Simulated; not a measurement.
# WBr4 (C2/m): one cell, many starting occupations (series 2), part 2 of 2

DFT+U has many self-consistent solutions. How far apart do the states of WBr4 (C2/m) lie when only the starting occupations change? Cell and atoms stay fixed.

DFT LDA+U (U_eff = 1 eV on W d), plane waves, PAW, no spin–orbit coupling unless a run says so. The steps go on from the part before.

## Step 5: Random orbitals: fully mixed, one electron fewer

File input.yaml:

```yaml
crystal:
  lattice:
    - [6.31916689, -3.46331728, 0.0]
    - [6.31916689, 3.46331728, 0.0]
    - [-5.69730454, 0.0, 6.63003401]
  atoms:
    - { symbol: Br, position: [0.23408789, 0.71887811, 0.69916282] }
    - { symbol: Br, position: [0.28112189, 0.76591211, 0.30083718] }
    - { symbol: Br, position: [0.76591211, 0.28112189, 0.30083718] }
    - { symbol: Br, position: [0.71887811, 0.23408789, 0.69916282] }
    - { symbol: Br, position: [0.28703951, 0.28703951, 0.82020108] }
    - { symbol: Br, position: [0.71296049, 0.71296049, 0.17979892] }
    - { symbol: Br, position: [0.18041924, 0.18041924, 0.15252257] }
    - { symbol: Br, position: [0.81958076, 0.81958076, 0.84747743] }
    - { symbol: W, position: [0.29306082, 0.70693918, 0.0], spin: 1.0 }
    - { symbol: W, position: [0.70693918, 0.29306082, 0.0], spin: -1.0 }
basis:
  ecutwfc: 420
  ecutrho_ratio: 4
kpoints:
  mp_grid: { grid: [4, 4, 3] }
hamiltonian:
  xc: lda
  hubbard:
    sites:
      - { site: 8, l: d, u_eff: 1.0, starting_ns: [{ spin: up, occupation_matrix: s8up }, { spin: down, occupation_matrix: s8down }] }
      - { site: 9, l: d, u_eff: 1.0, starting_ns: [{ spin: up, occupation_matrix: s9up }, { spin: down, occupation_matrix: s9down }] }
    occupation_matrices:
      s8up:
        matrix:
          - [0.09002, -0.06224, 0.08558, -0.05446, 0.21783]
          - [-0.06224, 0.07532, -0.07607, 0.04841, -0.19363]
          - [0.08558, -0.07607, 0.1246, -0.06656, 0.26624]
          - [-0.05446, 0.04841, -0.06656, 0.06236, -0.16943]
          - [0.21783, -0.19363, 0.26624, -0.16943, 0.69771]
      s8down:
        matrix:
          - [0.02, 0.0, 0.0, 0.0, 0.0]
          - [0.0, 0.02, 0.0, 0.0, 0.0]
          - [0.0, 0.0, 0.02, 0.0, 0.0]
          - [0.0, 0.0, 0.0, 0.02, 0.0]
          - [0.0, 0.0, 0.0, 0.0, 0.02]
      s9up:
        matrix:
          - [0.02, 0.0, 0.0, 0.0, 0.0]
          - [0.0, 0.02, 0.0, 0.0, 0.0]
          - [0.0, 0.0, 0.02, 0.0, 0.0]
          - [0.0, 0.0, 0.0, 0.02, 0.0]
          - [0.0, 0.0, 0.0, 0.0, 0.02]
      s9down:
        matrix:
          - [0.09002, -0.06224, 0.08558, -0.05446, 0.21783]
          - [-0.06224, 0.07532, -0.07607, 0.04841, -0.19363]
          - [0.08558, -0.07607, 0.1246, -0.06656, 0.26624]
          - [-0.05446, 0.04841, -0.06656, 0.06236, -0.16943]
          - [0.21783, -0.19363, 0.26624, -0.16943, 0.69771]
    ns_hold: { iters: 12 }
scf:
  occupations: { method: gaussian, width: 0.05 }
  lower_state_search: "off"
  max_iter: 150
output:
  forces: true
  stress: true
  eigenvalues: true
  populations: true
  hubbard: { sites: [{ site: 8, l: d }, { site: 9, l: d }] }
magnetization:
  spin_polarized: true
```

The typed matrices are held for 12 cycles.

Launch:

```sh
> dft run input.yaml --threads 8 --pin off --max-ram 12288MiB --backend cpu --events-out ev --progress --plain --runs-dir out
```

Output, shortened:

```text
Warning: crystal.symmetry: narrowed to the stabiliser of the occupation matrices — unitary ops 2 → 1, anti-unitary 2 → 1; lowered by the specified shells (site 8, l: d), (site 9, l: d); largest admitted image defect 2.2e-16, smallest excluded 4.4e-1 — at a splitting's scale: the group the [...]
Warning: RAYON_NUM_THREADS=8 ignored (pool sized by the plan → 8); use --threads N
Br: projections on atomic orbitals take those of the free atom [Ar 3d10] 4s2 4p5, of charge +0.00 (hamiltonian.pseudopotentials.projection_atoms); the dataset's partial waves leave at most 2.8e-6 of an orbital's norm unspanned inside its sphere
W: projections on atomic orbitals take those of the free atom [Kr 4d10 4f14] 5s2 5p6 5d4 6s2, of charge +0.00 (hamiltonian.pseudopotentials.projection_atoms); the dataset's partial waves leave at most 6.5e-5 of an orbital's norm unspanned inside its sphere
[...]
Pseudopotentials: kind: paw
Pseudopotential: Br, paw, valence charge 7, recommended cutoff 420 eV (normal), Br.paw
Pseudopotential: W, paw, valence charge 14, recommended cutoff 420 eV (normal), W.paw
Functional definition: SPW92
[...]
Crystal: 10 atoms, lattice volume = 290.200 Å³
[...]
WARN: hamiltonian.hubbard: on 4 of 4 specified blocks the occupation matrix of this SCF's result fails the test of the specified filling. At site 8 ↑ (sites count from 0 in the list of atoms of the cell that this SCF solves) the least filled combination of the orbitals specified full has [...]
  W8 d_5D: site group C2 (2)
  W8 d_5D up     Tr n = 2.3643  λ = 0.340 0.372 0.425 0.602 0.625  [z2 0.68 A(1.00) | xy 0.66 B(1.00) | xz 0.71 A(1.00) | x2-y2 0.71 A(1.00) | yz 0.66 B(1.00)]
  W8 d_5D dn     Tr n = 2.3643  λ = 0.340 0.372 0.425 0.602 0.625  [z2 0.68 A(1.00) | xy 0.66 B(1.00) | xz 0.71 A(1.00) | x2-y2 0.71 A(1.00) | yz 0.66 B(1.00)]
  specified occupation → W8 d_5D up: matrix, ‖Δ‖_F = 1.0288, Tr Δ = -1.3143, displaced = 1.1313, d_λ = 0.9207; orbital distance = 0.9181
  specified occupation → W8 d_5D dn: matrix, ‖Δ‖_F = 1.0466, Tr Δ = -2.2643, displaced = 1.1322, d_λ = 1.0466; orbital distance = 0.0000
  W9 d_5D: site group C2 (2)
  W9 d_5D up     Tr n = 2.3643  λ = 0.340 0.372 0.425 0.602 0.625  [z2 0.68 A(1.00) | xy 0.66 B(1.00) | xz 0.71 A(1.00) | x2-y2 0.71 A(1.00) | yz 0.66 B(1.00)]
  W9 d_5D dn     Tr n = 2.3643  λ = 0.340 0.372 0.425 0.602 0.625  [z2 0.68 A(1.00) | xy 0.66 B(1.00) | xz 0.71 A(1.00) | x2-y2 0.71 A(1.00) | yz 0.66 B(1.00)]
  specified occupation → W9 d_5D up: matrix, ‖Δ‖_F = 1.0466, Tr Δ = -2.2643, displaced = 1.1322, d_λ = 1.0466; orbital distance = 0.0000
  specified occupation → W9 d_5D dn: matrix, ‖Δ‖_F = 1.0286, Tr Δ = -1.3143, displaced = 1.1310, d_λ = 0.9207; orbital distance = 0.9170
  Tr n, λ and their labels are of the run-group-symmetrised matrices; stabiliser: 4 of 8 elements of G0×{1,Θ} (closed), max defect 2.2e-5 at τ = 3.1e-4
```

Run time: 1.7 min. Hardware: 8 threads of Arm Neoverse N1, shared host; peak memory 1.4 GiB.

It ends with a gap on the mesh of 0.08 eV, pressure -3.7 GPa, no moment over 0.05 μB in any sphere, largest force component 0.65 eV/Å, 1 symmetry operation imposed. The program reports that the typed filling wasn't kept.

How the shells are filled (orbitals counted by the eigenvalues of the occupation matrices):

```tsv
shell	channel	electrons	over 0.8	0.2 to 0.8	under 0.2
W 5d (atom 9)	up	2.36	0	5	0
W 5d (atom 9)	down	2.36	0	5	0
```

## Step 6: Random orbitals: drawn by pairs, second filling

File input.yaml:

```yaml
crystal:
  lattice:
    - [6.31916689, -3.46331728, 0.0]
    - [6.31916689, 3.46331728, 0.0]
    - [-5.69730454, 0.0, 6.63003401]
  atoms:
    - { symbol: Br, position: [0.23408789, 0.71887811, 0.69916282] }
    - { symbol: Br, position: [0.28112189, 0.76591211, 0.30083718] }
    - { symbol: Br, position: [0.76591211, 0.28112189, 0.30083718] }
    - { symbol: Br, position: [0.71887811, 0.23408789, 0.69916282] }
    - { symbol: Br, position: [0.28703951, 0.28703951, 0.82020108] }
    - { symbol: Br, position: [0.71296049, 0.71296049, 0.17979892] }
    - { symbol: Br, position: [0.18041924, 0.18041924, 0.15252257] }
    - { symbol: Br, position: [0.81958076, 0.81958076, 0.84747743] }
    - { symbol: W, position: [0.29306082, 0.70693918, 0.0], spin: 0.3 }
    - { symbol: W, position: [0.70693918, 0.29306082, 0.0], spin: -0.3 }
basis:
  ecutwfc: 420
  ecutrho_ratio: 4
kpoints:
  mp_grid: { grid: [4, 4, 3] }
hamiltonian:
  xc: lda
  hubbard:
    sites:
      - { site: 8, l: d, u_eff: 1.0, starting_ns: [{ spin: up, occupation_matrix: s8up }, { spin: down, occupation_matrix: s8down }] }
      - { site: 9, l: d, u_eff: 1.0, starting_ns: [{ spin: up, occupation_matrix: s9up }, { spin: down, occupation_matrix: s9down }] }
    occupation_matrices:
      s8up:
        matrix:
          - [0.02, 0.0, 0.0, 0.0, 0.0]
          - [0.0, 0.73413, 0.0, 0.0, 0.41042]
          - [0.0, 0.0, 0.02, 0.0, 0.0]
          - [0.0, 0.0, 0.0, 0.02, 0.0]
          - [0.0, 0.41042, 0.0, 0.0, 0.25587]
      s8down:
        matrix:
          - [0.02, 0.0, 0.0, 0.0, 0.0]
          - [0.0, 0.495, 0.0, 0.475, 0.0]
          - [0.0, 0.0, 0.02, 0.0, 0.0]
          - [0.0, 0.475, 0.0, 0.495, 0.0]
          - [0.0, 0.0, 0.0, 0.0, 0.02]
      s9up:
        matrix:
          - [0.495, 0.0, 0.0, 0.475, 0.0]
          - [0.0, 0.02, 0.0, 0.0, 0.0]
          - [0.0, 0.0, 0.02, 0.0, 0.0]
          - [0.475, 0.0, 0.0, 0.495, 0.0]
          - [0.0, 0.0, 0.0, 0.0, 0.02]
      s9down:
        matrix:
          - [0.02, 0.0, 0.0, 0.0, 0.0]
          - [0.0, 0.02, 0.0, 0.0, 0.0]
          - [0.0, 0.0, 0.25587, -0.41042, 0.0]
          - [0.0, 0.0, -0.41042, 0.73413, 0.0]
          - [0.0, 0.0, 0.0, 0.0, 0.02]
    ns_hold: until_converged
scf:
  occupations: { method: gaussian, width: 0.05 }
  lower_state_search: "off"
  max_iter: 150
output:
  forces: true
  stress: true
  eigenvalues: true
  populations: true
  hubbard: { sites: [{ site: 8, l: d }, { site: 9, l: d }] }
magnetization:
  spin_polarized: true
```

The typed matrices are held until the SCF converges, then released.

Launch:

```sh
> dft run input.yaml --threads 8 --pin off --max-ram 12288MiB --backend cpu --events-out ev --progress --plain --runs-dir out
```

Output, shortened:

```text
Warning: crystal.symmetry: narrowed to the stabiliser of the occupation matrices — unitary ops 2 → 1, anti-unitary 2 → 0; lowered by the specified shells (site 8, l: d), (site 9, l: d); largest admitted image defect 2.2e-16, smallest excluded 7.1e-1 — at a splitting's scale: the group the [...]
Warning: RAYON_NUM_THREADS=8 ignored (pool sized by the plan → 8); use --threads N
Br: projections on atomic orbitals take those of the free atom [Ar 3d10] 4s2 4p5, of charge +0.00 (hamiltonian.pseudopotentials.projection_atoms); the dataset's partial waves leave at most 2.8e-6 of an orbital's norm unspanned inside its sphere
W: projections on atomic orbitals take those of the free atom [Kr 4d10 4f14] 5s2 5p6 5d4 6s2, of charge +0.00 (hamiltonian.pseudopotentials.projection_atoms); the dataset's partial waves leave at most 6.5e-5 of an orbital's norm unspanned inside its sphere
[...]
[... 4 set-up lines as earlier in the session ...]
[...]
Crystal: 10 atoms, lattice volume = 290.200 Å³
[...]
WARN: hamiltonian.hubbard: on 4 of 4 specified blocks the occupation matrix of this SCF's result fails the test of the specified filling. At site 8 ↑ (sites count from 0 in the list of atoms of the cell that this SCF solves) the least filled combination of the orbitals specified full has [...]
  W8 d_5D: site group C2 (2)
  W8 d_5D up     Tr n = 2.3641  λ = 0.338 0.372 0.425 0.602 0.627  [z2 0.67 A(0.98) | xy 0.66 B(1.00) | xz 0.71 A(1.00) | x2-y2 0.71 A(1.00) | yz 0.65 B(0.98)]
  W8 d_5D dn     Tr n = 2.3641  λ = 0.338 0.372 0.425 0.602 0.627  [z2 0.67 A(0.98) | xy 0.66 B(1.00) | xz 0.71 A(1.00) | x2-y2 0.71 A(1.00) | yz 0.65 B(0.98)]
  specified occupation → W8 d_5D up: matrix, ‖Δ‖_F = 1.0797, Tr Δ = -1.3141, displaced = 1.1768, d_λ = 0.9192; orbital distance = 1.3412
  specified occupation → W8 d_5D dn: matrix, ‖Δ‖_F = 1.1183, Tr Δ = -1.3141, displaced = 1.2180, d_λ = 0.9192; orbital distance = 1.4103
  W9 d_5D: site group C2 (2)
  W9 d_5D up     Tr n = 2.3642  λ = 0.338 0.372 0.425 0.602 0.627  [z2 0.67 A(0.98) | xy 0.66 B(1.00) | xz 0.71 A(1.00) | x2-y2 0.71 A(1.00) | yz 0.65 B(0.98)]
  W9 d_5D dn     Tr n = 2.3641  λ = 0.338 0.372 0.425 0.602 0.627  [z2 0.67 A(0.98) | xy 0.66 B(1.00) | xz 0.71 A(1.00) | x2-y2 0.71 A(1.00) | yz 0.65 B(0.98)]
  specified occupation → W9 d_5D up: matrix, ‖Δ‖_F = 1.0077, Tr Δ = -1.3142, displaced = 1.0993, d_λ = 0.9192; orbital distance = 1.4140
  specified occupation → W9 d_5D dn: matrix, ‖Δ‖_F = 1.0004, Tr Δ = -1.3141, displaced = 1.0958, d_λ = 0.9192; orbital distance = 1.2531
  Tr n, λ and their labels are of the run-group-symmetrised matrices; stabiliser: 4 of 8 elements of G0×{1,Θ} (closed), max defect 2.7e-5 at τ = 2.3e-4
```

Wall time 99 s (8 threads of Arm Neoverse N1, shared host); peak memory 1.4 GiB.

End state: a gap on the mesh of 0.10 eV, pressure -3.7 GPa, no moment over 0.05 μB in any sphere, largest force component 0.64 eV/Å, 1 symmetry operation imposed. The program reports that the typed filling wasn't kept.

The shells' filling, with natural orbitals sorted by occupation:

```tsv
shell	channel	electrons	over 0.8	0.2 to 0.8	under 0.2
W 5d (atom 9)	up	2.36	0	5	0
W 5d (atom 9)	down	2.36	0	5	0
```

## Step 7: All runs side by side

This closing draws on all 2 parts.

Energies count from the lowest free state and have the smearing extrapolated to zero.

| start | energy (meV/atom) | gap (eV) | pressure (GPa) | largest moment (μB) | SCF cycles | time |
| --- | --- | --- | --- | --- | --- | --- |
| random orbitals: fully mixed, first filling (earlier series) | 0.0 | 0.10 | -3.7 | 0.00 | 37 | 1.8 min |
| random orbitals: fully mixed, first filling | 0.0 | 0.10 | -3.7 | 0.00 | 47 | 2 min |
| random orbitals: drawn by pairs, second filling | 0.0 | 0.10 | -3.7 | 0.00 | 44 | 99 s |
| random orbitals: fully mixed, one electron fewer | 0.0 | 0.08 | -3.7 | 0.00 | 40 | 1.7 min |
| random orbitals: single harmonics, second filling | 0.0 | 0.08 | -3.7 | 0.00 | 32 | 39 s |
| random orbitals: single harmonics, first filling | 0.0 | 0.08 | -3.7 | 0.00 | 32 | 43 s |

The 6 free runs end within about 1 meV/atom of each other. The lowest state found need not be the ground state, and the geometry wasn't relaxed for any of them. Spin–orbit coupling is left out.
